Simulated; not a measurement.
# Compressing VH$_{2}$

These are results of an electronic-structure code, DFT PBE, scalar-relativistic, plane waves, PAW, not measurements. (420 eV cutoff, 16×16×16 k-mesh, Gaussian smearing of 0.10 eV, no spin polarisation)

The relaxed crystal:

```
CELL_PARAMETERS angstrom
0.00000 2.10506 2.10506
2.10506 0.00000 2.10506
2.10506 2.10506 0.00000
ATOMIC_POSITIONS crystal
V 0.00000 0.00000 0.00000
H 0.25000 0.25000 0.25000
H 0.75000 0.75000 0.75000
```

Cell and atoms are relaxed at each pressure within the symmetry of the start, at zero temperature, so transitions that lower the symmetry aren't seen. The k-mesh given is that at zero pressure and may differ at others. a, b and c are the lengths of the cell vectors above.

| P (GPa) | V (Å³/atom) | V/V0 | a (Å) | b (Å) | c (Å) |
| --- | --- | --- | --- | --- | --- |
| -3 | 6.33 | 1.017 | 2.994 | 2.994 | 2.994 |
| 0 | 6.22 | 1.000 | 2.977 | 2.977 | 2.977 |
| 3 | 6.12 | 0.983 | 2.961 | 2.961 | 2.961 |
| 8 | 5.96 | 0.959 | 2.935 | 2.935 | 2.935 |
| 15 | 5.77 | 0.929 | 2.904 | 2.904 | 2.904 |
| 30 | 5.45 | 0.876 | 2.849 | 2.849 | 2.849 |
| 60 | 4.99 | 0.802 | 2.766 | 2.766 | 2.766 |

Q: What bulk modulus and pressure derivative fit these points?

A: A third-order Birch–Murnaghan fit gives B0 = 175 GPa and B0' = 4.0.

Cost: 7 of the runs behind this (inputs of 3 atoms) took 1.7 to 20 s of wall time each (median 16 s), on 1 to 4 threads of AMD EPYC 9R45 (Zen 5), where recorded. Among them: PBE cell relaxation, 1.7 s on 4 threads. Some hosts were shared, and the program was a development build.
